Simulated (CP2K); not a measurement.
Runs of CP2K 2026.2 on CoO. It takes space group Fm-3m (No. 225, cubic). Conventional cell: a = 4.263 Å, b = 4.263 Å, c = 4.263 Å, α = 90.00°, β = 90.00°, γ = 90.00°. Co (site symmetry m-3m) has 6 O at 2.13 Å as nearest neighbours. Around O (site symmetry m-3m) lie 6 Co at 2.13 Å. 

| task | level | potentials or basis | smearing | EPS_DEFAULT | NGRIDS | MULTIPLICITY of the start | ADDED_MOS | points a segment of the path (NPOINTS) | pressure (GPa) | moment (μB) |
| --- | --- | --- | --- | --- | --- | --- | --- | --- | --- | --- |
| band structure | PBEsol | POTENTIAL_UZH Co GTH-PBE-q17, O GTH-PBE-q6; DZVP-MOLOPT-PBE-GTH basis | fermi-dirac 0.1 eV | 1.0E-9 | 4 | 4 | [13, 16] | 8 | (a) | 2.97 |
| single point | PBE | POTENTIAL_UZH Co GTH-PBE-q17, O GTH-PBE-q6; TZVP-MOLOPT-PBE-GTH basis | fermi-dirac 0.05 eV | 1.0E-10 | 4 | 4 | [13, 16] | - | -0.3 | 2.99 |
| band structure | LDA | GTH_POTENTIALS Co GTH-PADE-q17, O GTH-PADE-q6; DZVP-MOLOPT-PBE-GTH basis | fermi-dirac 0.05 eV | 1.0E-10 | 5 | 4 | [13, 16] | 6 | -17.9 | 3.00 |
| band structure | r2SCAN | POTENTIAL_UZH Co GTH-SCAN-q17, O GTH-SCAN-q6; DZVP-MOLOPT-SCAN-GTH basis | fermi-dirac 0.05 eV | 1.0E-9 | 4 | 4 | [13, 16] | 10 | -6.9 | 3.00 |
| single point | PBE | POTENTIAL_UZH Co GTH-PBE-q17, O GTH-PBE-q6; TZVP-MOLOPT-PBE-GTH basis | fermi-dirac 0.05 eV | 1.0E-10 | 5 | 6 | [13, 18] | - | -0.3 | 2.99 |

Alike in all rows: spin collinear, ferromagnetic start; cell as given; k mesh 11 × 11 × 11.

Problem. Fill in the values left out.

Solution. (a) -8.9.

Caveats: the basis of atomic orbitals isn't converged, which shifts pressures, moduli and gaps; a cell with one magnetic atom can't hold antiferromagnetic order, which such compounds often take; the potentials were made for another functional, which shifts forces and pressure (some runs).

Wall times with 2 atoms in the input: PBEsol band structure, 84 s; LDA band structure, 1.7 min; PBE single point (2 runs), 2.6 to 3.1 min each; r2SCAN band structure, 2.9 min. They ran on 2 threads of Arm Neoverse V1 or Arm Neoverse V2. Launch command of the longest: `OMP_NUM_THREADS=2 cp2k.psmp -i coo_scf.inp -o coo_scf.out`. This isn't a like-for-like benchmark. The hosts were shared with other jobs.
